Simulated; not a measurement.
## LaBi: levels along high-symmetry lines

```
La Bi
1.0
     0.00000    3.28250    3.28250
     3.28250    0.00000    3.28250
     3.28250    3.28250    0.00000
La Bi
1 1
Direct
  0.00000 0.00000 0.00000
  0.50000 0.50000 0.50000
```

Atoms are numbered in the order listed.

The cell comes from COD entry 9008657, which wasn't checked; take it as a given geometry. It differs from other determinations.

Method: DFT, PBE, all-electron LAPW, Dirac equation with spin-orbit coupling.

The runs use a Γ-centred 9×9×9 k mesh, Fermi–Dirac smearing of 0.03 eV, basis error target 0.25 meV/atom, no spin polarisation.

Points in fractions of the reciprocal vectors of this cell: Γ (0, 0, 0), X (0.5, 0, 0.5), U (0.625, 0.25, 0.625), K (0.375, 0.375, 0.75), L (0.5, 0.5, 0.5), W (0.5, 0.25, 0.75). The path joins them by straight lines in the order Γ–X–U–K–Γ–L–W–X; legs that retrace an earlier one aren't tabulated. Energies are in eV from the Fermi level.

Problem. Metal or insulator at this level of theory?

Solution. No gap opens: metallic or semimetallic.

Problem. Tabulate bands 62 to 69, counted from the lowest band of the run, along the path.

Solution. 
```json
{"k (1/Å)": "0.00", "point": "Γ", "band 62": "-1.33", "band 63": "0.42", "band 64": "0.42", "band 65": "0.42", "band 66": "0.42", "band 67": "0.94", "band 68": "0.94", "band 69": "0.94"}
{"k (1/Å)": "0.19", "point": "", "band 62": "-1.75", "band 63": "-0.30", "band 64": "-0.30", "band 65": "0.16", "band 66": "0.16", "band 67": "0.71", "band 68": "0.71", "band 69": "1.20"}
{"k (1/Å)": "0.38", "point": "", "band 62": "-2.51", "band 63": "-0.87", "band 64": "-0.87", "band 65": "-0.08", "band 66": "-0.08", "band 67": "0.27", "band 68": "0.27", "band 69": "1.49"}
{"k (1/Å)": "0.57", "point": "", "band 62": "-2.79", "band 63": "-1.06", "band 64": "-1.06", "band 65": "-0.15", "band 66": "-0.15", "band 67": "-0.12", "band 68": "-0.12", "band 69": "1.56"}
{"k (1/Å)": "0.77", "point": "", "band 62": "-2.49", "band 63": "-1.04", "band 64": "-1.04", "band 65": "-0.40", "band 66": "-0.40", "band 67": "-0.07", "band 68": "-0.07", "band 69": "1.57"}
{"k (1/Å)": "0.96", "point": "X", "band 62": "-2.25", "band 63": "-0.97", "band 64": "-0.97", "band 65": "-0.50", "band 66": "-0.50", "band 67": "-0.02", "band 68": "-0.02", "band 69": "1.57"}
{"k (1/Å)": "1.02", "point": "", "band 62": "-2.26", "band 63": "-1.05", "band 64": "-1.05", "band 65": "-0.49", "band 66": "-0.49", "band 67": "0.00", "band 68": "0.00", "band 69": "1.57"}
{"k (1/Å)": "1.09", "point": "", "band 62": "-2.30", "band 63": "-1.23", "band 64": "-1.23", "band 65": "-0.56", "band 66": "-0.56", "band 67": "0.09", "band 68": "0.09", "band 69": "1.57"}
{"k (1/Å)": "1.16", "point": "", "band 62": "-2.39", "band 63": "-1.42", "band 64": "-1.42", "band 65": "-0.71", "band 66": "-0.71", "band 67": "0.26", "band 68": "0.26", "band 69": "1.57"}
{"k (1/Å)": "1.23", "point": "", "band 62": "-2.52", "band 63": "-1.59", "band 64": "-1.59", "band 65": "-0.91", "band 66": "-0.91", "band 67": "0.48", "band 68": "0.48", "band 69": "1.56"}
{"k (1/Å)": "1.30", "point": "U", "band 62": "-2.70", "band 63": "-1.71", "band 64": "-1.71", "band 65": "-1.10", "band 66": "-1.10", "band 67": "0.73", "band 68": "0.73", "band 69": "1.55"}
{"k (1/Å)": "1.41", "point": "", "band 62": "-2.80", "band 63": "-1.74", "band 64": "-1.74", "band 65": "-1.23", "band 66": "-1.23", "band 67": "0.95", "band 68": "0.95", "band 69": "1.51"}
{"k (1/Å)": "1.53", "point": "", "band 62": "-2.87", "band 63": "-1.75", "band 64": "-1.75", "band 65": "-1.34", "band 66": "-1.34", "band 67": "1.21", "band 68": "1.21", "band 69": "1.41"}
{"k (1/Å)": "1.65", "point": "", "band 62": "-2.87", "band 63": "-1.75", "band 64": "-1.75", "band 65": "-1.34", "band 66": "-1.34", "band 67": "1.21", "band 68": "1.21", "band 69": "1.41"}
{"k (1/Å)": "1.76", "point": "", "band 62": "-2.80", "band 63": "-1.74", "band 64": "-1.74", "band 65": "-1.23", "band 66": "-1.23", "band 67": "0.95", "band 68": "0.95", "band 69": "1.51"}
{"k (1/Å)": "1.88", "point": "K", "band 62": "-2.70", "band 63": "-1.71", "band 64": "-1.71", "band 65": "-1.10", "band 66": "-1.10", "band 67": "0.73", "band 68": "0.73", "band 69": "1.55"}
{"k (1/Å)": "2.08", "point": "", "band 62": "-3.20", "band 63": "-1.89", "band 64": "-1.89", "band 65": "-1.38", "band 66": "-1.38", "band 67": "1.39", "band 68": "1.39", "band 69": "1.48"}
{"k (1/Å)": "2.29", "point": "", "band 62": "-3.20", "band 63": "-1.82", "band 64": "-1.82", "band 65": "-1.20", "band 66": "-1.20", "band 67": "1.34", "band 68": "1.34", "band 69": "1.41"}
{"k (1/Å)": "2.49", "point": "", "band 62": "-2.61", "band 63": "-1.32", "band 64": "-1.32", "band 65": "-0.72", "band 66": "-0.72", "band 67": "1.15", "band 68": "1.15", "band 69": "1.23"}
{"k (1/Å)": "2.69", "point": "", "band 62": "-1.77", "band 63": "-0.37", "band 64": "-0.37", "band 65": "-0.04", "band 66": "-0.04", "band 67": "0.99", "band 68": "0.99", "band 69": "1.05"}
{"k (1/Å)": "2.90", "point": "Γ", "band 62": "-1.33", "band 63": "0.42", "band 64": "0.42", "band 65": "0.42", "band 66": "0.42", "band 67": "0.94", "band 68": "0.94", "band 69": "0.94"}
{"k (1/Å)": "3.06", "point": "", "band 62": "-1.64", "band 63": "-0.16", "band 64": "-0.16", "band 65": "0.05", "band 66": "0.05", "band 67": "0.97", "band 68": "0.97", "band 69": "1.06"}
{"k (1/Å)": "3.23", "point": "", "band 62": "-2.31", "band 63": "-1.03", "band 64": "-1.03", "band 65": "-0.57", "band 66": "-0.57", "band 67": "0.99", "band 68": "0.99", "band 69": "1.28"}
{"k (1/Å)": "3.39", "point": "", "band 62": "-3.04", "band 63": "-1.70", "band 64": "-1.70", "band 65": "-1.10", "band 66": "-1.10", "band 67": "1.12", "band 68": "1.12", "band 69": "1.46"}
{"k (1/Å)": "3.56", "point": "", "band 62": "-3.60", "band 63": "-2.10", "band 64": "-2.10", "band 65": "-1.44", "band 66": "-1.44", "band 67": "1.31", "band 68": "1.31", "band 69": "1.54"}
{"k (1/Å)": "3.73", "point": "L", "band 62": "-3.80", "band 63": "-2.23", "band 64": "-2.23", "band 65": "-1.56", "band 66": "-1.56", "band 67": "1.40", "band 68": "1.40", "band 69": "1.56"}
{"k (1/Å)": "3.86", "point": "", "band 62": "-3.71", "band 63": "-2.18", "band 64": "-2.18", "band 65": "-1.52", "band 66": "-1.52", "band 67": "1.39", "band 68": "1.39", "band 69": "1.55"}
{"k (1/Å)": "4.00", "point": "", "band 62": "-3.45", "band 63": "-2.06", "band 64": "-2.06", "band 65": "-1.44", "band 66": "-1.44", "band 67": "1.36", "band 68": "1.36", "band 69": "1.49"}
{"k (1/Å)": "4.13", "point": "", "band 62": "-3.11", "band 63": "-1.89", "band 64": "-1.89", "band 65": "-1.36", "band 66": "-1.36", "band 67": "1.32", "band 68": "1.32", "band 69": "1.40"}
{"k (1/Å)": "4.27", "point": "", "band 62": "-2.82", "band 63": "-1.70", "band 64": "-1.70", "band 65": "-1.37", "band 66": "-1.37", "band 67": "1.30", "band 68": "1.30", "band 69": "1.35"}
{"k (1/Å)": "4.40", "point": "W", "band 62": "-2.70", "band 63": "-1.51", "band 64": "-1.51", "band 65": "-1.49", "band 66": "-1.49", "band 67": "1.28", "band 68": "1.28", "band 69": "1.35"}
{"k (1/Å)": "4.50", "point": "", "band 62": "-2.64", "band 63": "-1.54", "band 64": "-1.54", "band 65": "-1.37", "band 66": "-1.37", "band 67": "1.06", "band 68": "1.06", "band 69": "1.46"}
{"k (1/Å)": "4.59", "point": "", "band 62": "-2.50", "band 63": "-1.48", "band 64": "-1.48", "band 65": "-1.14", "band 66": "-1.14", "band 67": "0.72", "band 68": "0.72", "band 69": "1.53"}
{"k (1/Å)": "4.69", "point": "", "band 62": "-2.36", "band 63": "-1.32", "band 64": "-1.32", "band 65": "-0.82", "band 66": "-0.82", "band 67": "0.35", "band 68": "0.35", "band 69": "1.56"}
{"k (1/Å)": "4.79", "point": "", "band 62": "-2.27", "band 63": "-1.11", "band 64": "-1.11", "band 65": "-0.54", "band 66": "-0.54", "band 67": "0.05", "band 68": "0.05", "band 69": "1.57"}
{"k (1/Å)": "4.88", "point": "X", "band 62": "-2.25", "band 63": "-0.97", "band 64": "-0.97", "band 65": "-0.50", "band 66": "-0.50", "band 67": "-0.02", "band 68": "-0.02", "band 69": "1.57"}
```

Time and hardware: the run behind this (2 atoms in its input) took 3.6 min on one thread (processor not recorded). The program was a development build.
